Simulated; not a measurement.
**Ba7Al13 — field gradients at the nuclei**

The cell is a computed structure from the Materials Project (it need not be an observed phase).

```xyz
20
Lattice="6.0607 0.0000 0.0000 -3.0304 5.2488 0.0000 0.0000 0.0000 17.3086" Properties=species:S:1:pos:R:3 pbc="T T T"
Ba    3.0304    1.7496    5.5691
Ba    0.0000    3.4992   11.7395
Ba    3.0304    1.7496    1.8644
Ba    0.0000    3.4992   15.4442
Ba    0.0000    0.0000   10.5025
Ba    0.0000    0.0000    6.8062
Ba    0.0000    0.0000    0.0000
Al    1.5152    2.6244    8.6543
Al   -1.5152    2.6244    8.6543
Al    3.0304    0.0000    8.6543
Al    4.5918    0.8481   13.5652
Al    3.0304    3.5526   13.5652
Al    1.4689    0.8481   13.5652
Al    1.5614    4.4007    3.7435
Al    0.0000    3.4992    5.9951
Al    3.0304    1.7496   11.3136
Al    0.0000    3.4992    1.7280
Al    3.0304    1.7496   15.5806
Al   -1.5614    4.4007    3.7435
Al    0.0000    1.6962    3.7435
```

Atom numbers follow the list; atoms alike are taken as one site, whose name carries the number of the first.

Method: Kohn–Sham DFT, PBE, plane waves and PAW, scalar-relativistic, 420 eV cutoff, Γ-centred 6×6×2 k-points, Fermi–Dirac smearing 0.05 eV.

Conventions: |V_zz| ≥ |V_yy| ≥ |V_xx|, η = (V_xx − V_yy)/V_zz, C_Q = eQV_zz/h.

¹³⁷Ba: I = 3/2, Q = 236.0 mb; Al-27: I = 5/2, Q = 146.6 mb. Nuclear quadrupole moments: year-2017 set (Pyykkö).

Problem. What field gradients does the calculation give at each kind of site?

Solution. 

```json
{"site": "Ba1", "atoms (order as listed)": "1, 2", "first shell": "12 Al at 3.53–3.55 Å, 4 Ba at 3.70–3.71 Å", "V_xx, V_yy, V_zz (10²¹ V/m²)": "-1.03, -1.03, 2.07", "η": "0.00", "C_Q (MHz)": "11.8"}
{"site": "Ba3", "atoms (order as listed)": "3, 4", "first shell": "10 Al at 3.50–3.59 Å, 4 Ba at 3.70–3.96 Å", "V_xx, V_yy, V_zz (10²¹ V/m²)": "-1.57, -1.57, 3.14", "η": "0.00", "C_Q (MHz)": "17.9"}
{"site": "Ba5", "atoms (order as listed)": "5, 6", "first shell": "12 Al at 3.50–3.59 Å, 4 Ba at 3.70–3.71 Å", "V_xx, V_yy, V_zz (10²¹ V/m²)": "-0.32, -0.32, 0.63", "η": "0.00", "C_Q (MHz)": "3.60"}
{"site": "Ba7", "atoms (order as listed)": "7", "first shell": "12 Al at 3.90–4.11 Å, 6 Ba at 3.96 Å", "V_xx, V_yy, V_zz (10²¹ V/m²)": "2.56, 2.56, -5.12", "η": "0.00", "C_Q (MHz)": "-29.2"}
{"site": "Al8", "atoms (order as listed)": "8, 9, 10", "first shell": "6 Al at 3.03–3.18 Å, 6 Ba at 3.55 Å", "V_xx, V_yy, V_zz (10²¹ V/m²)": "-0.21, -1.12, 1.33", "η": "0.68", "C_Q (MHz)": "4.73"}
{"site": "Al11", "atoms (order as listed)": "11, 12, 13, 14, 19, 20", "first shell": "6 Al at 2.70–3.12 Å", "V_xx, V_yy, V_zz (10²¹ V/m²)": "-0.079, -1.20, 1.28", "η": "0.88", "C_Q (MHz)": "4.53"}
{"site": "Al15", "atoms (order as listed)": "15, 16", "first shell": "6 Al at 2.88–3.18 Å, 6 Ba at 3.53–3.59 Å", "V_xx, V_yy, V_zz (10²¹ V/m²)": "-0.28, -0.28, 0.56", "η": "0.00", "C_Q (MHz)": "1.98"}
{"site": "Al17", "atoms (order as listed)": "17, 18", "first shell": "3 Al at 2.70 Å", "V_xx, V_yy, V_zz (10²¹ V/m²)": "0.38, 0.38, -0.75", "η": "0.00", "C_Q (MHz)": "-2.67"}
```

An axis of threefold or higher order runs through Ba1, Ba3, Ba5, Ba7, Al15 and Al17, so V_zz lies along it and η is zero.

The run finds no gap above 0.1 eV (a metal, or nearly one), so the gradients can move by 10 % or more with the k-mesh. Without spin–orbit coupling (the program notes it for Ba) the gradients can shift by some per cent, and by up to a factor of two, as the program warns.

Hardware: 1 thread of Intel Xeon Platinum 8488C (Sapphire Rapids) (x86_64; 4 cores open to the job, memory cap 2.5 GiB, no GPU), a shared host with a load of 0.3 a core. Wall time 29 s, CPU time 29 s, peak memory 1 GiB.
